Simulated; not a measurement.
# ZnS: Mg on a Zn site

Computed with a plane-wave PAW code (scalar-relativistic, PAW set soft_2): PBEsol, no spin polarisation, 420 eV cutoff, k-mesh 2×2×2 shifted by half a step.

The relaxed host crystal (Kohn–Sham gap 2.09 eV):

```xyz
2
Lattice="0.0000 2.6781 2.6781 2.6781 0.0000 2.6781 2.6781 2.6781 0.0000" Properties=species:S:1:pos:R:3 pbc="T T T"
Zn    0.0000    0.0000    0.0000
S     1.3390    1.3390    1.3390
```

Supercell of 32 atoms, rows of the matrix [[1,1,-3],[1,1,1],[1,-3,1]] times the cell vectors; Mg on a Zn site at (0.000, 0.000, 0.000) in fractions of the cell above. Atoms are relaxed at the host's cell.

Distances from the Mg atom (Å), by shell of the perfect crystal:

```
shell  perfect crystal  relaxed, charge 0
  4 S             2.32               2.41
```

```tsv
charge	gap of the cell on the mesh (eV)	carriers
0	3.80	none in the bands
```

On this mesh the host's own supercell has a gap of 3.74 eV.

Formation energy of the neutral defect: -1.07 eV, taking atoms from and to the elements' standard states (no corrections for gases), so it belongs to those chemical potentials alone.

A negative value doesn't mean that the atoms enter by themselves: with the elements as reservoirs, compounds of them would form first.

Relaxed cell at charge 0:

```
ZnS Mg_Zn charge 0
1.0
    -5.3561   -5.3561    5.3561
     5.3561    5.3561    5.3561
    -5.3561    5.3561   -5.3561
Mg Zn S
1 15 16
Direct
  0.2500 0.5000 0.2500
  0.5018 0.5000 0.9985
  0.2500 0.7518 0.9985
  0.7500 0.5000 0.7500
  0.5015 0.7515 0.7533
  0.2500 0.0000 0.7500
  0.9985 0.5000 0.5018
  0.7533 0.7515 0.5015
  0.5015 0.0033 0.5015
  0.2500 0.2485 0.5018
  0.9985 0.7518 0.2500
  0.7500 0.0000 0.2500
  0.5018 0.2485 0.2500
  0.9982 0.9967 0.9982
  0.7467 0.2482 0.9982
  0.9982 0.2482 0.7467
  0.9897 0.2397 0.9897
  0.2500 0.2495 0.7512
  0.9995 0.5000 0.7512
  0.5005 0.2517 0.5005
  0.2500 0.5000 0.5103
  0.0017 0.7505 0.5005
  0.7512 0.2495 0.2500
  0.5103 0.5000 0.2500
  0.2500 0.7603 0.2500
  0.9995 0.0012 0.2500
  0.7512 0.5000 0.9995
  0.5005 0.7505 0.0017
  0.2500 0.0012 0.9995
  0.7488 0.7483 0.7488
  0.4983 0.9988 0.7488
  0.7488 0.9988 0.4983
```

Caveats: semilocal functionals make gaps too small, which shifts levels too; small supercell, so energies and levels can be off by tenths of an eV; the atoms kept the symmetry of the start, so a distorted state could lie lower.

Magnesium replaces zinc as an isovalent cation: both supply two valence electrons, so the neutral substitution leaves no carriers in the bands. The four Mg–S distances grow to 2.41 Å from the host's 2.32 Å, consistent with the longer, more ionic Mg–S bond, and the surrounding lattice takes up the misfit. The negative formation energy, -1.07 eV, fits the stronger affinity of electropositive magnesium for sulfur, which outweighs the elastic cost.

The sampled gap rises slightly, from 3.74 to 3.80 eV. This is the direction expected on alloying towards MgS, probably because Mg s states lie higher than Zn s states and Mg has no filled d shell to push the sulfur p states upwards. Both values far exceed the host's 2.09 eV because the shifted mesh misses Γ, where the direct gap of ZnS lies. They therefore support a comparison at the sampled points, but don't establish how far the fundamental gap or the optical absorption edge moves.

Time and hardware: 4 of the runs behind this (inputs of 2 to 32 atoms) took 0.79 to 21 s of wall time each, on 8 threads of Arm Neoverse V2. Among them: PBEsol cell relaxation (2 atoms), 1.5 s; PBEsol single point (32 atoms), 6.4 s; PBEsol relaxation (32 atoms), 21 s. Launch command: `dft run input.yaml --threads 8 --pin off --max-ram 16384MiB --backend cpu --events-out ev --progress --plain --runs-dir out`. This isn't a like-for-like benchmark. The machines were shared with other jobs. The program was a development build.
